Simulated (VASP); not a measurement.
# Change of the density on joining parts: k mesh in 8 materials

VASP 6.6.1, change of the density on joining parts with PBE. Wanted: electrons moved within 0.01 per cell; change half way within 0.002 e/Å³.

How a row was found: one setting at a time is tightened, the rest of the input stays as it is, and the loosest value from which all tighter runs agree with the tightest within half of the tolerance is taken.

| Material | Electrons moved: mesh (spacing, 1/Å) | Change half way: mesh (spacing, 1/Å) |
|---|---|---|
| BaTiO₃ (Pm-3m) | 7 × 7 × 7 (0.22) | 5 × 5 × 5 (0.31) |
| Bi₂Te₃ (R-3m) | 6 × 6 × 6 (0.28) | 4 × 4 × 4 (0.42) |
| Bi₂Se₃ (R-3m) | 6 × 6 × 6 (0.29) | 4 × 4 × 4 (0.44) |
| MoS₂ (R3m) | 8 × 8 × 8 (0.29) | 10 × 10 × 10 (0.23) |
| SnS₂ (P-3m1) | 6 × 6 × 4 (0.33) | 8 × 8 × 4 (0.27) |
| GaN (F-43m) | 6 × 6 × 6 (0.40) | 8 × 8 × 8 (0.30) |
| ZnS (F-43m) | 5 × 5 × 5 (0.40) | 5 × 5 × 5 (0.40) |
| TiO₂ (P4_2/mnm) | 3 × 3 × 4 (0.53) | > 7 × 7 × 10 (< 0.21) |

A ≤ means that even the loosest run tried was enough; a > means that the value before the tightest run was still off, so the need isn't settled.

The spacing is the largest over the three reciprocal axes, with the factor 2π.

Run times: 8 timed runs behind this (PBE relaxation; inputs of 2 to 6 atoms) took 83 s to 2.1 h of wall time each (median 17 min), on 2 to 4 MPI ranks of various AMD EPYC and Intel Xeon processors. The hosts were shared with other jobs.
